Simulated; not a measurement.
Input, command and steps of a relaxation.

```yaml
crystal:
  lattice:
    - [0.0, 3.6992891286, 3.6996858245]
    - [1.555738911, 0.0, 3.6996858245]
    - [1.555738911, 3.6992891286, 0.0]
  atoms:
    - { symbol: H, position: [0.0, 0.0, 0.0] }
    - { symbol: Cl, position: [0.5, 0.5, 0.5] }
basis:
  ecutwfc: 420
kpoints:
  mp_grid: { grid: [10, 10, 10] }
hamiltonian:
  xc: pbe
  dispersion: d3bj
scf:
  occupations: { method: gaussian, width: 0.02 }
output:
  forces: true
  stress: true
  eigenvalues: true
relax:
  adjacent_minimum: "off"
  f_tol: 0.01
  max_steps: 30
  cell: { stress_tol: 0.1, fix: [volume] }
```

```bash
dft run input.yaml --threads 1 --pin off --max-ram 2560MiB --backend cpu --events-out ev --progress --plain --runs-dir out
```

Level of theory: DFT PBE+D3(BJ), scalar-relativistic, plane waves, PAW.

The volume is held at 1.1 times that of the relaxed cell.

Of 4 frames 3 are shown, positions in Å and forces in eV/Å; the SCF threshold varies from step to step. Steps run on the plane waves of an earlier cell, with a Pulay correction in the pressure. The basis is chosen afresh for the last frame, the zero of the energies, and at times for earlier ones too; energy and pressure step there, also at an unchanged geometry.

```xyz
2
Lattice="0.0000 3.6993 3.6997 1.5557 0.0000 3.6997 1.5557 3.6993 0.0000" Properties=species:S:1:pos:R:3:forces:R:3 pbc="T T T" step=1 free_energy_over_end_meV_per_atom=2.33 pressure_GPa=-1.25
H     0.0000    0.0000    0.0000    0.0000    0.0000    0.0000
Cl    1.5557    3.6993    3.6997    0.0000    0.0000    0.0000
2
Lattice="0.0000 3.7128 3.7131 1.5445 0.0000 3.7131 1.5445 3.7128 0.0000" Properties=species:S:1:pos:R:3:forces:R:3 pbc="T T T" step=2 free_energy_over_end_meV_per_atom=0.36 pressure_GPa=-0.68
H     0.0000    0.0000    0.0000    0.0000    0.0000    0.0000
Cl    1.5445    3.7128    3.7131    0.0000    0.0000    0.0000
2
Lattice="0.0000 3.7217 3.7219 1.5371 0.0000 3.7219 1.5371 3.7217 0.0000" Properties=species:S:1:pos:R:3:forces:R:3 pbc="T T T" step=4 free_energy_over_end_meV_per_atom=0.00 pressure_GPa=-0.29
H     0.0000    0.0000    0.0000    0.0000    0.0000    0.0000
Cl    1.5371    3.7217    3.7219    0.0000    0.0000    0.0000
```

It took 18 s on 1 thread of Arm Neoverse V1 (shared host), peak memory 0.36 GiB.